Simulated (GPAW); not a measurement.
CoO:

```
Co O
1.0
     0.00000    2.13150    2.13150
     2.13150    0.00000    2.13150
     2.13150    2.13150    0.00000
Co O
1 1
Direct
  0.00000 0.00000 0.00000
  0.50000 0.50000 0.50000
```

```yaml
Program: GPAW 26.7.0
Task: relaxation of cell and atoms
Functional: PBEsol
Potentials_or_basis: PAW data sets generated in the run's folder for this functional
Cutoff: 800 eV
Basis: pw
k_mesh: 9 × 9 × 9
Occupations: fermi-dirac, width 0.05 eV
Spin: collinear spin, ferromagnetic start
Starting_moments: "[2.0, 0.0] μB"
```

At the start: pressure -10.1 GPa; volume 9.68 Å³/atom.

Question: Where does the relaxation end?

Answer: Over 3 steps the energy falls by 18.2 meV/atom and the volume is 9.09 Å³/atom (-6.1 %); space group Fm-3m (No. 225, to 0.05 Å); moment 2.76 μB per cell.

Step by step:
```csv
step,energy change (eV),largest force (eV/Å),pressure (GPa),volume (Å³)
1,0.0000,0.0000,-10.07,19.37
2,-0.0134,0.0000,-8.09,19.12
3,-0.0363,0.0000,0.28,18.19
```

Final structure:
```
CELL_PARAMETERS angstrom
0.00000 2.08728 2.08728
2.08728 0.00000 2.08728
2.08728 2.08728 0.00000
ATOMIC_POSITIONS crystal
Co 0.00000 0.00000 0.00000
O 0.50000 0.50000 0.50000
```

Caveat: each step starts from the last one's moments, so a moment once lost doesn't come back; the real-space grid changes only in steps as the cell moves; a cell with one magnetic atom can't hold antiferromagnetic order, which such compounds often take.

The PBEsol cell relaxation behind this (2 atoms in its input) needed 56 s of wall time on one thread of Arm Neoverse V2. The host was shared with other jobs.
